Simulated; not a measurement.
The system is Sn.

```
Sn
1.0
    -1.72654    1.77555    2.33834
     1.72654   -1.77555    2.33834
     1.72654    1.77555   -2.33834
Sn
1
Direct
  0.00000 0.00000 0.00000
```

This isn't the form of Sn at room conditions, which is tetragonal (white tin).

Base run:

```yaml
Program: an electronic-structure code
Functional: PBEsol
Potentials_or_basis: all-electron LAPW, scalar-relativistic
Cutoff: 155 eV
Density_cutoff: 619 eV
Basis_error_allowed: 0.001 eV/atom
k_mesh: 11 × 11 × 11
Occupations: fermi-dirac, width 0.05 eV
Spin: no spin polarisation
```

Its results: pressure -3.6 GPa.

**Question.** The run is repeated on the same cell with these changes: functional from PBEsol to r2SCAN. What comes out?

**Answer.** Pressure -2.2 GPa.

Not every run made on this cell is shown here.

Time and hardware: of two timed runs behind this, the shorter took 15 s of wall time and the longer 17 s, on one thread of Arm Neoverse V2. The hosts were shared with other jobs. The program was a development build.
